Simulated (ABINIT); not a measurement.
Runs of ABINIT 10.8.3 (patched build) on HBr. The structure is orthorhombic, space group Cmc2_1 (No. 36). Conventional cell: a = 6.120 Å, b = 5.440 Å, c = 5.614 Å, α = 90.00°, β = 90.00°, γ = 90.00°. Br (site symmetry m) has 1 H at 1.38 Å as nearest neighbours. H (site symmetry m) is surrounded by 1 Br at 1.38 Å. 

```tsv
task	level	potentials or basis	cell	k mesh	cutoff (eV)	smearing	scissor shift (eV)	dielectric constant of the model screening	valence bands	conduction bands	cutoff of the screening (Ha)	mesh quality	gap on the mesh (eV)	pressure (GPa)	largest force (eV/Å)
single point	LDA	PseudoDojo NC SR LDA v0.4.1 standard	as given	5 × 5 × 4	1007	fermi-dirac 0.05 eV	-	-	-	-	-	not flagged	(a)	1.6	1.83
Berry-phase polarisation	LDA-Teter	PseudoDojo NC SR LDA v0.4 stringent	volume scaled by 0.96	5 × 5 × 4	1034	fixed	-	-	-	-	-	not flagged	-	3.0	2.49
optical spectrum by the Bethe-Salpeter equation	LDA	PseudoDojo NC SR LDA v0.4.1 standard	as given	4 × 4 × 3, shifted	1007	fixed	0.8	2.67	3	2	5	coarse	-	1.6	1.83
single point	LDA-Teter	PseudoDojo NC SR LDA v0.4 stringent	cell squeezed	5 × 5 × 4	1034	fermi-dirac 0.05 eV	-	-	-	-	-	not flagged	4.39	3.0	2.49
dielectric tensor	LDA	PseudoDojo NC SR LDA v0.4.1 standard	as given	4 × 4 × 4	1007	fixed	-	-	-	-	-	coarse	-	1.6	1.83
```

Alike in all rows: no spin polarisation.

**Question.** Fill in the values left out.

**Answer.** (a) 4.34.

Caveats: some runs use coarse meshes; forces of over 1 eV/Å show positions far from the minimum, so gaps and moduli don't describe the material at rest (some runs); spectra need much finer meshes, so this one isn't converged (some runs); the scissor shift was typed, not computed (some runs); exciton levels on so few k points bind far too strongly (some runs).

A k mesh can miss the band edges, and the runs leave out spin-orbit coupling on Br.

The runs don't all hold the same shells in valence.

Timing: 5 timed runs behind this (inputs of 4 atoms) took 83 s to 6.8 min of wall time each (median 3 min), on one thread of Intel Xeon 6975P-C (Granite Rapids) or Intel Xeon Platinum 8259CL (Skylake/Cascade Lake). For example: LDA single point, 83 s; LDA-Teter single point, 85 s. The times give a sense of scale, and aren't a controlled comparison. The hosts were shared, so the times are rough.
